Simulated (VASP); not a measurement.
# RbCl (Pm-3m) in VASP: a series of runs

One crystal, RbCl, is run at these levels: PBE; tasks: single point.

Everything below comes from runs of VASP 6.6.1. Logs are shortened: lines on timing, memory, paths and dates and some standing lists are left out, and cuts for length are marked.

### 1 The crystal as given

The structure is cubic, space group Pm-3m (No. 221). Conventional cell: a = 3.936 Å, b = 3.936 Å, c = 3.936 Å, α = 90.00°, β = 90.00°, γ = 90.00°. Rb (site symmetry m-3m) has 8 Cl at 3.41 Å as nearest neighbours. Cl (site symmetry m-3m) has 8 Rb at 3.41 Å as nearest neighbours.

Measurements of this composition are mostly on another form, of space group No. 225.

### 2 Single point, PBE

Contents of INCAR:

```
SYSTEM = RbCl
ALGO = Normal
EDIFF = 1E-7
ENCUT = 520
GGA = PE
ISIF = 2
ISMEAR = 0
LASPH = .True.
LCHARG = .True.
LELF = .True.
LREAL = .False.
LVHAR = .True.
LWAVE = .False.
NBANDS = 15
NELM = 100
PREC = Accurate
SIGMA = 0.1
```

Contents of KPOINTS:

```
k-points
0
Gamma
  4 4 4
  0 0 0
```

Contents of POSCAR:

```
RbCl
1.0
    3.9359705100      0.0000000000      0.0000000000
    0.0000000000      3.9359705100      0.0000000000
    0.0000000000      0.0000000000      3.9359705100
Rb Cl
1 1
Direct
    0.0000000000      0.0000000000      0.0000000000
    0.5000000000      0.5000000000      0.5000000000
```

Potentials or basis: VASP PAW PBE potentials, release 64 (Rb_sv, Cl).

On the command line:

```sh
cat potpaw_PBE.64/Rb_sv/POTCAR potpaw_PBE.64/Cl/POTCAR > POTCAR
mpirun -np 1 vasp_std > vasp.out
```

OUTCAR:

```text
SYSTEM = RbCl
   EDIFF = 1E-7
   ENCUT = 520
   GGA = PE
   ISIF = 2
   ISMEAR = 0
   LASPH = .True.
   LREAL = .False.
   NELM = 100
   PREC = Accurate

 ion  position               nearest neighbor table
   1  0.000  0.000  0.000-   2 3.41   2 3.41   2 3.41   2 3.41   2 3.41   2 3.41   2 3.41   2 3.41

   2  0.500  0.500  0.500-   1 3.41   1 3.41   1 3.41   1 3.41   1 3.41   1 3.41   1 3.41   1 3.41

  LATTYP: Found a simple cubic cell.
 ALAT       =     3.9359705100

  Lattice vectors:

 A1 = (   3.9359705100,   0.0000000000,   0.0000000000)
 A2 = (   0.0000000000,   3.9359705100,   0.0000000000)
 A3 = (   0.0000000000,   0.0000000000,   3.9359705100)

Analysis of symmetry for initial positions (statically):
=====================================================================
 Subroutine PRICEL returns:
 Original cell was already a primitive cell.

 Routine SETGRP: Setting up the symmetry group for a
 simple cubic supercell.

 Subroutine GETGRP returns: Found 48 space group operations
 (whereof 48 operations were pure point group operations)
 out of a pool of 48 trial point group operations.

The static configuration has the point symmetry O_h .

Analysis of symmetry for dynamics (positions and initial velocities):
=====================================================================
 Subroutine PRICEL returns:
 Original cell was already a primitive cell.

 Routine SETGRP: Setting up the symmetry group for a
 simple cubic supercell.

 Subroutine GETGRP returns: Found 48 space group operations
 (whereof 48 operations were pure point group operations)
 out of a pool of 48 trial point group operations.

The dynamic configuration has the point symmetry O_h .

 Subroutine INISYM returns: Found 48 space group operations
 (whereof 48 operations are pure point group operations),
 and found     1 'primitive' translations

----------------------------------------------------------------------------------------

                                     Primitive cell

  volume of cell :      60.9755

  direct lattice vectors                    reciprocal lattice vectors
     3.935970510  0.000000000  0.000000000     0.254066944  0.000000000  0.000000000
     0.000000000  3.935970510  0.000000000     0.000000000  0.254066944  0.000000000
     0.000000000  0.000000000  3.935970510     0.000000000  0.000000000  0.254066944

  length of vectors
     3.935970510  3.935970510  3.935970510     0.254066944  0.254066944  0.254066944

  position of ions in fractional coordinates (direct lattice)
     0.000000000  0.000000000  0.000000000
     0.500000000  0.500000000  0.500000000

  ion indices of the primitive-cell ions
   primitive index   ion index
                 1           1
                 2           2

----------------------------------------------------------------------------------------

 KPOINTS: k-points

Automatic generation of k-mesh.
 Grid dimensions read from file:
 generate k-points for:    4    4    4

 Generating k-lattice:

  Cartesian coordinates                     Fractional coordinates (reciprocal lattice)
     0.063516736  0.000000000  0.000000000     0.250000000  0.000000000  0.000000000
     0.000000000  0.063516736  0.000000000     0.000000000  0.250000000  0.000000000
     0.000000000  0.000000000  0.063516736     0.000000000  0.000000000  0.250000000

  Length of vectors
     0.063516736  0.063516736  0.063516736

  Shift w.r.t. Gamma in fractional coordinates (k-lattice)
     0.000000000  0.000000000  0.000000000

 Subroutine IBZKPT returns following result:
 ===========================================

 Found     10 irreducible k-points:

 Following reciprocal coordinates:
            Coordinates               Weight
  0.000000  0.000000  0.000000      1.000000
  0.250000  0.000000  0.000000      6.000000
  0.500000  0.000000  0.000000      3.000000
  0.250000  0.250000  0.000000     12.000000
  0.500000  0.250000  0.000000     12.000000
  0.500000  0.500000  0.000000      3.000000
  0.250000  0.250000  0.250000      8.000000
  0.500000  0.250000  0.250000     12.000000
  0.500000  0.500000  0.250000      6.000000
  0.500000  0.500000  0.500000      1.000000
   k-points           NKPTS =     10   k-points in BZ     NKDIM =     10   number of bands    NBANDS=     15
   number of dos      NEDOS =    301   number of ions     NIONS =      2
   total plane-waves  NPLWV =  27000
   dimension x,y,z NGX =    30 NGY =   30 NGZ =   30
   dimension x,y,z NGXF=    60 NGYF=   60 NGZF=   60
   ions per type =               1   1
   NGX,Y,Z   is equivalent  to a cutoff of  12.67, 12.67, 12.67 a.u.
   NGXF,Y,Z  is equivalent  to a cutoff of  25.34, 25.34, 25.34 a.u.
 SYSTEM =  RbCl
   PREC   = accura    normal or accurate (medium, high low for compatibility)
   ISTART =      0    job   : 0-new  1-cont  2-samecut
   ICHARG =      2    charge: 1-file 2-atom 10-const
   ISPIN  =      1    spin polarized calculation?
   LNONCOLLINEAR =      F non collinear calculations
   LSORBIT =      F    spin-orbit coupling
   LASPH  =      T    aspherical Exc in radial PAW
   ENCUT  =  520.0 eV  38.22 Ry    6.18 a.u.   7.32  7.32  7.32*2*pi/ulx,y,z
   NELM   =    100;   NELMIN=  2; NELMDL= -5     # of ELM steps
   EDIFF  = 0.1E-06   stopping-criterion for ELM
   LREAL  =      F    real-space projection
   EDIFFG = 0.1E-05   stopping-criterion for IOM
   NSW    =      0    number of steps for IOM
   IBRION =     -1    ionic relax: 0-MD 1-quasi-New 2-CG
   NFREE  =      0    steps in history (QN), initial steepest desc. (CG)
   ISIF   =      2    stress and relaxation
   ISYM   =      2    0-nonsym 1-usesym 2-fastsym
   POTIM  = 0.5000    time-step for ionic-motion
   TEBEG  =    0.0;   TEEND  =   0.0 temperature during run
   PSTRESS=    0.0 pullay stress
   NELECT =      16.0000    total number of electrons
   NUPDOWN=      -1.0000    fix difference up-down
   EMIN   =  10.00;   EMAX   =-10.00  energy-range for DOS
   EFERMI =   0.00;   METHOD = LEGACY
   ISMEAR =     0;   SIGMA  =   0.10  broadening in eV -4-tet -1-fermi 0-gaus
   EFERMI_NEDOS =   21; number of points for ismear=-14 and -15
   IALGO  =     38    algorithm
   IMIX   =      4    mixing-type and parameters
     AMIX     =   0.40;   BMIX     =  1.00
     AMIX_MAG =   1.60;   BMIX_MAG =  1.00
  volume/ion in A,a.u.               =      30.49       205.74
  Fermi-wavevector in a.u.,A,eV,Ry     =   1.048085  1.980593 14.945745  1.098481
  Thomas-Fermi vector in A             =   2.182992
   LORBIT       =      0    0 simple, 1 ext, 2 COOP (PROOUT), +10 PAW based schemes
   GGA     = PE    functional components
   LHFCALC =     F    Hartree Fock is set to
   AEXX    =    0.0000 exact exchange contribution
   IVDW    =     0    specifies the selected vdW correction
   LEPSILON=     F    determine dielectric tensor
   LRPA    =     F    only Hartree local field effects (RPA)
 non-spin polarized calculation
 Gauss-broadening in eV      SIGMA  =   0.10
  energy-cutoff  :      520.00
  volume of cell :       60.98
 maximum number of plane-waves:      1666
 NGX is ok and might be reduce to    30
   NGX = 15   NGY = 15   NGZ = 15

 number of electron      15.9999996 magnetization

 Free energy of the ion-electron system (eV)
  ---------------------------------------------------
  ext. energy  EPLUGINS =         0.00000000
  ---------------------------------------------------
  free energy    TOTEN  =        -6.54268332 eV

  energy without entropy =       -6.54268332  energy(sigma->0) =       -6.54268332

 E-fermi :  -0.2884     XC(G=0):  -8.1579

 val. band max:       -0.7430354162   @ k =   0.5000   0.5000   0.0000
 cond. band min:       4.2244820558   @ k =   0.0000   0.0000   0.0000
 fundamental gap:      4.9675174720
 Fermi energy:        -0.2883668068

 k-point     1 :       0.0000    0.0000    0.0000
  band No.  band energies     occupation
      1     -25.2962      2.00000
      2     -13.1340      2.00000
      3      -9.2129      2.00000
      4      -9.2129      2.00000
      5      -9.2129      2.00000
      6      -0.8362      2.00000
      7      -0.8362      2.00000
      8      -0.8362      2.00000
      9       4.2245      0.00000
     10       5.4992      0.00000
     11       5.4992      0.00000
     12      10.2413      0.00000
     13      10.2413      0.00000
     14      10.2413      0.00000
     15      13.1957      0.00000

 k-point     2 :       0.2500    0.0000    0.0000
  band No.  band energies     occupation
      1     -25.2783      2.00000
      2     -13.1446      2.00000
      3      -9.3282      2.00000
      4      -9.1785      2.00000
      5      -9.1785      2.00000
      6      -1.6362      2.00000
      7      -0.8895      2.00000
      8      -0.8895      2.00000
      9       5.5320      0.00000
     10       5.9862      0.00000
     11       6.7046      0.00000
     12       9.9671      0.00000
     13       9.9671      0.00000
     14      10.6136      0.00000
     15      10.9423      0.00000

 k-point     3 :       0.5000    0.0000    0.0000
  band No.  band energies     occupation
      1     -25.2604      2.00000
      2     -13.1600      2.00000
      3      -9.4242      2.00000
      4      -9.1435      2.00000
      5      -9.1435      2.00000
      6      -2.2594      2.00000
      7      -0.9458      2.00000
      8      -0.9458      2.00000
      9       6.8325      0.00000
     10       7.3920      0.00000
     11       7.6061      0.00000
     12       9.1144      0.00000
     13       9.9366      0.00000
     14       9.9366      0.00000
     15      11.1483      0.00000
[... 91 lines left out ...]
 k-point     9 :       0.5000    0.5000    0.2500
  band No.  band energies     occupation
      1     -25.2126      2.00000
      2     -12.8842      2.00000
      3      -9.5980      2.00000
      4      -9.5980      2.00000
      5      -9.3218      2.00000
      6      -1.7677      2.00000
      7      -1.7677      2.00000
      8      -1.4130      2.00000
      9       6.8224      0.00000
     10       7.5739      0.00000
     11       8.2310      0.00000
     12       8.2310      0.00000
     13      10.3057      0.00000
     14      10.3057      0.00000
     15      12.5993      0.00000

 k-point    10 :       0.5000    0.5000    0.5000
  band No.  band energies     occupation
      1     -25.1971      2.00000
      2     -12.8256      2.00000
      3      -9.5351      2.00000
      4      -9.5351      2.00000
      5      -9.5351      2.00000
      6      -1.9584      2.00000
      7      -1.9584      2.00000
      8      -1.9584      2.00000
      9       8.9503      0.00000
     10       8.9503      0.00000
     11       8.9503      0.00000
     12       9.0020      0.00000
     13       9.0020      0.00000
     14       9.0020      0.00000
     15      12.6580      0.00000

------------------------ aborting loop because EDIFF is reached ----------------------------------------

  FORCE on cell =-STRESS in cart. coord.  units (eV):
  Direction    XX          YY          ZZ          XY          YZ          ZX
  --------------------------------------------------------------------------------------
  -------------------------------------------------------------------------------------
  Total        0.3625807      0.3625807      0.3625807      0.0000000      0.0000000      0.0000000
  in kB        9.5270782      9.5270782      9.5270782      0.0000000      0.0000000      0.0000000
  external PRESSURE =       9.5270782 kB  Pullay stress =       0.0000000 kB

 VOLUME and BASIS-vectors are now :
 -----------------------------------------------------------------------------
  energy-cutoff  :      520.00
  volume of cell :       60.98
      direct lattice vectors                 reciprocal lattice vectors
     3.935970510  0.000000000  0.000000000     0.254066944  0.000000000  0.000000000
     0.000000000  3.935970510  0.000000000     0.000000000  0.254066944  0.000000000
     0.000000000  0.000000000  3.935970510     0.000000000  0.000000000  0.254066944

 POSITION                                       TOTAL-FORCE (eV/Angst)
 -----------------------------------------------------------------------------------
      0.00000      0.00000      0.00000         0.000000      0.000000      0.000000
      1.96799      1.96799      1.96799         0.000000      0.000000      0.000000
 -----------------------------------------------------------------------------------
    total drift:                                0.000000      0.000000     -0.000000

  FREE ENERGIE OF THE ION-ELECTRON SYSTEM (eV)
  ---------------------------------------------------
  free  energy   TOTEN  =        -6.5426833209 eV

  energy  without entropy=       -6.5426833209  energy(sigma->0) =       -6.54268332
```

Wall time 12 s (1 thread of Intel Xeon Platinum 8488C (Sapphire Rapids), shared host); peak memory 0.16 GiB.

What came out:

```yaml
Free_energy: -6.5427 eV
Pressure: 1.0 GPa
Band_gap_on_the_k_mesh: 4.97 eV, indirect (least direct gap 5.06 eV)
```

Levels at points of the mesh, in eV from the valence-band top:
```tsv
k point	band 5	band 6	band 7	band 8	band 9	band 10	band 11	band 12
(0.00, 0.00, 0.00)	-8.47	-0.09	-0.09	-0.09	4.97	6.24	6.24	10.98
(0.50, 0.00, 0.00)	-8.40	-1.52	-0.20	-0.20	7.58	8.13	8.35	9.86
(0.50, 0.50, 0.00)	-8.35	-0.83	-0.83	0.00	6.21	6.94	8.87	8.87
(0.50, 0.50, 0.50)	-8.79	-1.22	-1.22	-1.22	9.69	9.69	9.69	9.75
```

### 3 Single point, PBE

This run uses another cell than the first one, of 35.67 Å³/atom, 1.170 times its volume.

Contents of INCAR:

```
SYSTEM = RbCl
ALGO     = Normal         ! electronic algorithm
EDIFF    = 1E-6           ! SCF threshold, eV
ENCUT    = 520            ! plane-wave cutoff, eV
GGA      = PE             ! functional
ISIF     = 2              ! what is computed and relaxed
ISMEAR   = -1             ! smearing method
LASPH    = .True.         ! aspherical terms in the spheres
LCHARG   = .False.        ! write CHGCAR
LREAL    = .False.        ! projectors in reciprocal space
LWAVE    = .False.        ! write WAVECAR
NBANDS   = 15             ! bands
NELM     = 100            ! most SCF steps
PREC     = Accurate       ! precision mode
SIGMA    = 0.1            ! smearing width, eV
```

Contents of KPOINTS:

```
k-points
0
Gamma
  2 2 2
  0 0 0
```

Contents of POSCAR:

```
RbCl
1.0
    4.1474432901      0.0000000000      0.0000000000
    0.0000000000      4.1474432901      0.0000000000
    0.0000000000      0.0000000000      4.1474432901
Rb Cl
1 1
Direct
    0.0000000000      0.0000000000      0.0000000000
    0.5000000000      0.5000000000      0.5000000000
```

Potentials or basis: VASP PAW PBE potentials, release 64 (Rb_sv, Cl).

On the command line:

```sh
cat potpaw_PBE.64/Rb_sv/POTCAR potpaw_PBE.64/Cl/POTCAR > POTCAR
mpirun -np 1 vasp_std > vasp.out
```

Run time: 6.9 s. Hardware: 1 thread of Intel Xeon Platinum 8488C (Sapphire Rapids), shared host; peak memory 0.17 GiB.

The run converged. Its results:

```yaml
Free_energy: -6.4101 eV
Pressure: -0.8 GPa
Band_gap_on_the_k_mesh: 4.28 eV, indirect (least direct gap 4.38 eV)
```

Levels at points of the mesh, in eV from the valence-band top:
```
           k point  band 6  band 7  band 8  band 9  band 10  band 11
(0.00, 0.00, 0.00)   -0.10   -0.10   -0.10    4.28     6.22     6.22
(0.50, 0.00, 0.00)   -1.21   -0.15   -0.15    7.20     7.30     7.42
(0.50, 0.50, 0.00)   -0.73   -0.73    0.00    5.92     6.64     8.54
(0.50, 0.50, 0.50)   -0.92   -0.92   -0.92    8.92     8.92     8.92
```

Caveat: the k mesh is coarse (spacing up to 0.76 Å⁻¹), so the values aren't converged. A k mesh can miss the band edges.

### 4 Single point, PBE, collinear spin, typed start

This run uses another cell than the first one, of 35.98 Å³/atom, 1.180 times its volume.

Contents of INCAR:

```
SYSTEM = RbCl
ALGO = Normal ; EDIFF = 1E-6
ENCUT = 520 ; GGA = PE
ISIF = 2 ; ISMEAR = 0
ISPIN = 2 ; LASPH = .True.
LCHARG = .True. ; LELF = .True.
LORBIT = 11 ; LREAL = .False.
LVHAR = .True. ; LWAVE = .False.
MAGMOM = 0.1 0 ; NBANDS = 19
NELM = 150 ; PREC = Accurate
SIGMA = 0.1
```

Contents of KPOINTS:

```
k-points
0
Gamma
  4 4 4
  0 0 0
```

Contents of POSCAR:

```
RbCl
1.0
    4.1592258628      0.0000000000      0.0000000000
    0.0000000000      4.1592258628      0.0000000000
    0.0000000000      0.0000000000      4.1592258628
Rb Cl
1 1
Direct
    0.0000000000      0.0000000000      0.0000000000
    0.5000000000      0.5000000000      0.5000000000
```

On the command line:

```sh
cat potpaw_PBE.64/Rb_sv/POTCAR potpaw_PBE.64/Cl/POTCAR > POTCAR
mpirun -np 1 vasp_std > vasp.out
```

Wall time 40 s (1 thread of Intel Xeon Platinum 8488C (Sapphire Rapids), shared host); peak memory 0.2 GiB.

It converged, with:

```yaml
Free_energy: -6.5146 eV
Pressure: -1.4 GPa
Band_gap_on_the_k_mesh: 4.31 eV, indirect (least direct gap 4.41 eV)
Net_moment: 0.00 μB per cell
Valence_electrons_inside_the_program's_atomic_spheres: Rb 7.30; Cl 5.13
```

Levels at points of the mesh, in eV from the valence-band top:
Spin up:
```csv
k point,band 6,band 7,band 8,band 9,band 10,band 11
"(0.00, 0.00, 0.00)",-0.10,-0.10,-0.10,4.31,6.29,6.29
"(0.50, 0.00, 0.00)",-1.18,-0.14,-0.14,7.21,7.39,7.44
"(0.50, 0.50, 0.00)",-0.71,-0.71,0.00,5.99,6.70,8.62
"(0.50, 0.50, 0.50)",-0.90,-0.90,-0.90,8.96,8.96,8.96
```
Spin down:
| k point | band 4 | band 5 | band 6 | band 7 | band 8 | band 9 | band 10 | band 11 | band 12 | band 13 |
| --- | --- | --- | --- | --- | --- | --- | --- | --- | --- | --- |
| (0.00, 0.00, 0.00) | -8.85 | -8.85 | -0.10 | -0.10 | -0.10 | 4.31 | 6.29 | 6.29 | 10.40 | 10.40 |
| (0.50, 0.00, 0.00) | -8.82 | -8.82 | -1.18 | -0.14 | -0.14 | 7.21 | 7.39 | 7.44 | 9.73 | 9.95 |
| (0.50, 0.50, 0.00) | -9.12 | -8.79 | -0.71 | -0.71 | 0.00 | 5.99 | 6.70 | 8.62 | 8.62 | 10.45 |
| (0.50, 0.50, 0.50) | -9.06 | -9.06 | -0.90 | -0.90 | -0.90 | 8.96 | 8.96 | 8.96 | 8.96 | 8.96 |

### 5 The runs side by side

| spin | cell | k mesh | smearing | mesh quality | gap on the mesh (eV) | pressure (GPa) |
| --- | --- | --- | --- | --- | --- | --- |
| off | Pm-3m, 30.49 Å³/atom | 4 × 4 × 4 | gaussian 0.1 eV | not flagged | 4.97 | 1.0 |
| off | Pm-3m, 35.67 Å³/atom | 2 × 2 × 2 | fermi-dirac 0.1 eV | coarse | 4.28 | -0.8 |
| collinear, typed start | Pm-3m, 35.98 Å³/atom | 4 × 4 × 4 | gaussian 0.1 eV | not flagged | 4.31 | -1.4 |

Alike in all rows: task single point; level PBE; potentials or basis VASP PAW PBE potentials, release 64 (Rb_sv, Cl); cutoff (eV) 520.

Caveats: some runs use coarse meshes.

Total energies depend on the potentials used, so only differences within one code and one set of settings carry meaning.
